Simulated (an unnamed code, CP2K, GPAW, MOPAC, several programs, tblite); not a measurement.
## Many methods on one cell: Bi2SO2 (Pnnm)

Bi2SO2 (Pnnm) from a database structure, relaxed with r2SCAN+rVV10 in the unnamed code, was computed with several methods. The symmetry is Pnnm (No. 58, orthorhombic); a = 3.861 Å, b = 11.912 Å, c = 3.830 Å in the conventional setting, 17.61 Å³ an atom. Around Bi lie 4 O at 2.23–2.38 Å and 2 S at 3.05 Å; around S lie 4 Bi at 3.05 Å; around O lie 4 Bi at 2.23–2.38 Å. Spin-unpolarised throughout; all numbers are computed.

```yaml
crystal:
  lattice:
    - [3.86068, 0.00000, 0.00000]
    - [0.00000, 11.91191, 0.00000]
    - [0.00000, 0.00000, 3.83020]
  atoms:
    - { symbol: Bi, position: [0.42496, 0.85658, 0.50000] }
    - { symbol: Bi, position: [0.57504, 0.14342, 0.50000] }
    - { symbol: Bi, position: [0.92496, 0.64342, 0.00000] }
    - { symbol: Bi, position: [0.07504, 0.35658, 0.00000] }
    - { symbol: S, position: [0.00000, 0.00000, 0.00000] }
    - { symbol: S, position: [0.50000, 0.50000, 0.50000] }
    - { symbol: O, position: [0.44799, 0.74932, 0.00000] }
    - { symbol: O, position: [0.55201, 0.25068, 0.00000] }
    - { symbol: O, position: [0.94799, 0.75068, 0.50000] }
    - { symbol: O, position: [0.05201, 0.24932, 0.50000] }
```

Gaps and times are for a single point on this cell; volume and bulk modulus come from each method's own relaxation or energy curve at fixed shape, which is too stiff where a cell has free coordinates or axes. Times are rough, from shared hosts (Arm Neoverse V2), and each method has its own mesh and cell size. A dagger marks a closed or tiny gap in a crystal that DFT finds insulating: a failure of the method or a wrong SCF state. A double dagger marks a value from a curve with shape and coordinates held. PM7 (MOPAC), GFN1-xTB (tblite), GFN2-xTB (tblite) treat a cluster of cells at its zone centre, which samples few k points: where these miss a band edge, the gap comes out too large for that reason alone. Gaps from k meshes are read at a limited set of points (mesh, symmetry points, PBE's band edges), so each method's own least gap may be somewhat smaller. xTB and the PM methods were fitted mostly to molecules, and can miss a solid's gap by electronvolts. Minimal bases can be far off for gaps. Curves at held shape can't give the bulk modulus of a layered or molecular crystal, so none is listed. GLLB-SC's gap includes the derivative discontinuity. d marks a direct gap, i an indirect one (no mark: not told apart), a dash a value that wasn't computed or didn't pass its checks.

```
                              method              kind       gap (eV)  own volume (Å³/atom)  bulk modulus (GPa)  atoms computed  processor time
                   GFN1-xTB (tblite)     tight binding           0.84                16.51‡                   –              90               –
                   GFN2-xTB (tblite)     tight binding           0.76                16.61‡                   –              90               –
light PBE (260 eV and a coarse mesh)  light plane-wave         0.83 i                     –                   –              10             6 s
                      PBE/SZV (CP2K)       small basis  overlap 0.12†                     –                   –              10               –
                                 PBE         semilocal         0.86 i                     –                   –              10            19 s
                     PBE/DZVP (CP2K)       small basis         0.74 i                18.81‡                   –              10               –
                              r2SCAN         semilocal         1.20 i                     –                   –              10            39 s
                         PM7 (MOPAC)    semi-empirical           3.11                     –                   –              90               –
                      GLLB-SC (GPAW)   model potential           1.95                     –                   –              10               –
```

Against r2SCAN (1.20 eV) and with closed or daggered gaps left aside, the nearest gap at the points sampled is that of PBE (-0.34 eV) and the farthest that of PM7 (MOPAC) (+1.91 eV). r2SCAN is only a yardstick of convenience: semilocal gaps usually lie below measured ones, which GLLB-SC and hybrids aim to mend.

Spin-orbit coupling is left out; in compounds of Pb, Bi, Tl or Hg it can lower a gap by up to about 1 eV, split its edges or invert the bands.
